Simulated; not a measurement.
# Varying the input for LiAg

The reference input for the program (plane-wave DFT with PAW):

```yaml
crystal:
  lattice:
    - [3.12274033, 0.0, 0.0]
    - [0.0, 3.12274033, 0.0]
    - [0.0, 0.0, 3.12274033]
  atoms:
    - { symbol: Li, position: [0.5, 0.5, 0.5] }
    - { symbol: Ag, position: [0.0, 0.0, 0.0] }
basis:
  ecutwfc: 420
kpoints:
  mp_grid: { grid: [6, 6, 6] }
hamiltonian:
  xc: pbe
scf:
  occupations: { method: gaussian, width: 0.1 }
output:
  forces: true
  stress: true
  eigenvalues: true
```

Command:

```bash
dft run input.yaml --threads 1 --pin off --max-ram 1331MiB --backend cpu --events-out ev --progress --plain --runs-dir out
```

The run converges in 6 SCF iterations on 20 irreducible k-points: pressure 3.16 GPa, no gap.

The inputs are trials, many of them unsound on purpose. Their numbers show the effect of the settings and aren't properties of the material. Each trial's input is given as a difference from the reference's; energies are extrapolated to zero smearing where there is one, and pressure is positive in compression. Charged cells sit in a uniform background, and their pressures hang on that convention.

Trial 1 (atoms moved):

```diff
 crystal:
   atoms:
-    - { symbol: Li, position: [0.5, 0.5, 0.5] }
-    - { symbol: Ag, position: [0.0, 0.0, 0.0] }
+    - { symbol: Li, position: [0.4983233396, 0.4965470412, 0.5006462913] }
+    - { symbol: Ag, position: [0.0048620523, -0.00357908, 0.0105045374] }
 basis:
-  ecutwfc: 420
+  ecutwfc: "10 Ha"
+  ecutrho_ratio: 4
 kpoints:
-  mp_grid: { grid: [6, 6, 6] }
+  mp_grid: { grid: [4, 4, 4] }
 scf:
-  occupations: { method: gaussian, width: 0.1 }
+  occupations: { method: fermi_dirac, width: 0.024 }
+  mixing: { beta: 0.81, preconditioner: local_kerker }
+  max_iter: 20
```

The run converges in 6 SCF iterations on 36 irreducible k-points: energy 312 meV per atom above the reference, pressure 3.35 GPa, largest force 0.102 eV/Å, no gap. It warns that the cutoff lies under the recommended one, 420 eV for these potentials.

Trial 2:

```diff
 hamiltonian:
+  hubbard: { sites: [{ species: Ag, l: d, u_eff: 2.9 }] }
+accuracy: low
```

The run converges in 7 SCF iterations on 20 irreducible k-points: pressure 3.72 GPa, no gap. It warns that the count of filled bands differs between k-points. Under a U the state reached may not be the lowest.

Trial 3:

```diff
 crystal:
+  symmetry: { tolerance: 0.001 }
+total_charge: 0.1
 basis:
-  ecutwfc: 420
+  ecutwfc: 260
 kpoints:
+  band_path: { path: [VBM, CBM], npoints: 5 }
```

The run converges in 6 SCF iterations on 20 irreducible k-points: pressure 5.29 GPa (with the neutralising background of the charged cell), no gap. It warns that the cutoff lies under the recommended one, 420 eV for these potentials.

Trial 4:

```diff
 basis:
-  ecutwfc: 420
+  ecutwfc: 500
 hamiltonian:
-  xc: pbe
+  xc: r2scan
 scf:
-  occupations: { method: gaussian, width: 0.1 }
+  occupations: { method: tetrahedron }
```

The run converges in 6 SCF iterations on 20 irreducible k-points: pressure 1.34 GPa, no gap. It warns that the printed bands weren't solved further after the SCF; that forces and stress under tetrahedra may miss the energy's slope.

Trial 5:

```diff
+total_charge: -0.1
 basis:
-  ecutwfc: 420
+  ecutwfc: 320
+  ecutrho_ratio: 2
 scf:
-  occupations: { method: gaussian, width: 0.1 }
+  occupations: { method: methfessel_paxton, width: 0.07 }
+  max_iter: 87
```

The run converges in 6 SCF iterations on 20 irreducible k-points: pressure 1.01 GPa (with the neutralising background of the charged cell), no gap. It warns that the cutoff lies under the recommended one, 420 eV for these potentials.

Trial 6:

```diff
 hamiltonian:
-  xc: pbe
+  xc: rpbe
 scf:
+  eigensolver: { kind: davidson, full_accuracy: true }
+  max_iter: 62
```

The run converges in 6 SCF iterations on 20 irreducible k-points: pressure 5.72 GPa, no gap.

Trial 7:

```diff
 crystal:
   atoms:
-    - { symbol: Ag, position: [0.0, 0.0, 0.0] }
+    - { symbol: Ag, position: [0.0, 0.0, 0.0], spin: 3.0 }
-basis:
-  ecutwfc: 420
+basis: {}
 scf:
+  lower_state_search: "off"
+  max_iter: 96
 output:
+  populations: true
+magnetization:
+  spin_polarized: true
+  initial_magnetization: 4.5
+  spin_locking: { lock_magnetization: hard }
```

The run converges in 10 SCF iterations on 20 irreducible k-points: energy 7.99 eV per atom above the reference, pressure 47.36 GPa, no gap, cell moment 4.50 μB. It warns that the SCF threshold is loose for the stress.

Trial 8:

```diff
 crystal:
   atoms:
-    - { symbol: Li, position: [0.5, 0.5, 0.5] }
+    - { symbol: Li, position: [0.5, 0.5, 0.5], spin: 3.0 }
 scf:
-  occupations: { method: gaussian, width: 0.1 }
+  occupations: { method: gaussian, width: 0.014 }
+  lower_state_search: "off"
+  max_iter: 300
 output:
+  populations: true
+magnetization:
+  spin_polarized: true
```

The run converges in 19 SCF iterations on 20 irreducible k-points: energy 0.13 meV per atom below the reference, pressure 3.24 GPa, no gap, cell moment 0.00 μB. It warns that the starting moments were lost.

Trial 9 (volume scaled):

```diff
 crystal:
   lattice:
-    - [3.12274033, 0.0, 0.0]
-    - [0.0, 3.12274033, 0.0]
-    - [0.0, 0.0, 3.12274033]
+    - [2.7975563019, 0.0, 0.0]
+    - [0.0, 2.7975563019, 0.0]
+    - [0.0, 0.0, 2.7975563019]
 basis:
-  ecutwfc: 420
+  ecutwfc: 700
 kpoints:
+  band_path: { path: [[0, 0, 0], [0.5, 0, 0], [0.5, 0.5, 0.5]], npoints: 4 }
 scf:
-  occupations: { method: gaussian, width: 0.1 }
+  occupations: { method: methfessel_paxton, width: "0.02 Ry" }
+  max_iter: 20
```

The run converges in 6 SCF iterations on 20 irreducible k-points: energy 448 meV per atom above the reference, pressure 40.45 GPa, no gap.

Trial 10:

```diff
 basis:
-  ecutwfc: 420
+  ecutwfc: 450
 scf:
+  n_extra_bands: 5
```

The run converges in 6 SCF iterations on 20 irreducible k-points: energy 0.45 meV per atom below the reference, pressure 3.17 GPa, no gap.

Wall time of the runs with 2 atoms in the input: PBE single point (8 runs), 1.8 to 6.5 s each; RPBE single point, 3 s; PBE+U single point, 3.2 s; r2SCAN single point, 3.5 s. They ran on one thread (processor not recorded). Each time covers all that its run computed. The program was a development build.
